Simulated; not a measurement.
**TaRu: moving Ru off its site**

TaRu, Pm-3m, a = 3.187 Å (as given, not relaxed at this level: -11.0 GPa). The structure is a COD entry; whether it is the stable form wasn't checked. The program: PBEsol, PAW, 420 eV, Γ-centred 16×16×16 mesh on 2 atoms, Gaussian smearing 0.15 eV; no spin polarisation.

```yaml
crystal:
  lattice:
    - [3.18700, 0.00000, 0.00000]
    - [0.00000, 3.18700, 0.00000]
    - [0.00000, 0.00000, 3.18700]
  atoms:
    - { symbol: Ta, position: [0.50000, 0.50000, 0.50000] }
    - { symbol: Ru, position: [0.00000, 0.00000, 0.00000] }
```

Atom 2 (Ru) moves by x along the unit vector (0.707, 0.707, 0.000), with its periodic images; all else is held. y is the free energy of the cell over the start, F the force along the path summed over the moved atoms. Symmetry makes y even in x.

| x (Å) | y (meV) | F (eV/Å) |
| --- | --- | --- |
| -0.3000 | ? | ? |
| -0.1500 | 42.1 | 0.60 |
| 0.0000 | 0.0 | 0.00 |
| 0.0375 | 2.5 | -0.13 |
| 0.0750 | 10.0 | -0.27 |
| 0.1125 | 23.0 | -0.42 |
| 0.1875 | 68.3 | -0.81 |
| 0.2250 | 102.9 | -1.05 |
| 0.2625 | 147.4 | -1.33 |

Task: Fit y = c2 x² + c4 x⁴ to the energies of the other rows, give the force constant, and predict energy and force of the missing row.

Result: Least squares on the rows shown. y = 1740.3 x² + 5783.5 x⁴. The force constant is 2 c2 = 3.48 eV/Å², for the cell as given, at -11.0 GPa (for all images moving together, not for a lone atom). With two atoms in a cubic cell this is the optical mode at Γ (in a metal it hangs on mesh and smearing): ω = 521.5 √(2 c2/μ) = 121 cm⁻¹ for μ = 64.85 u. The force −dy/dx at the missing row is 1.67 eV/Å (computed 1.64). At x = -0.3000 the fit asked for gives 203.5 meV. The run gave 203.0 meV, so the fit is 0.5 meV too high, a small miss on the scale of the series.

Spin–orbit coupling is left out, which can shift energies with elements as heavy as these.

Cost: 9 of the runs behind this (PBEsol single point; inputs of 2 atoms) needed 6.8 to 13 s of wall time each (median 13 s), on one thread of AMD EPYC 9R45 (Zen 5) or Arm Neoverse V1. Launch command: `dft run input.yaml --threads 1 --pin off --max-ram 2560MiB --backend cpu --events-out ev --progress --plain --runs-dir out`. The hosts were shared, so the times are rough. The program was a development build.
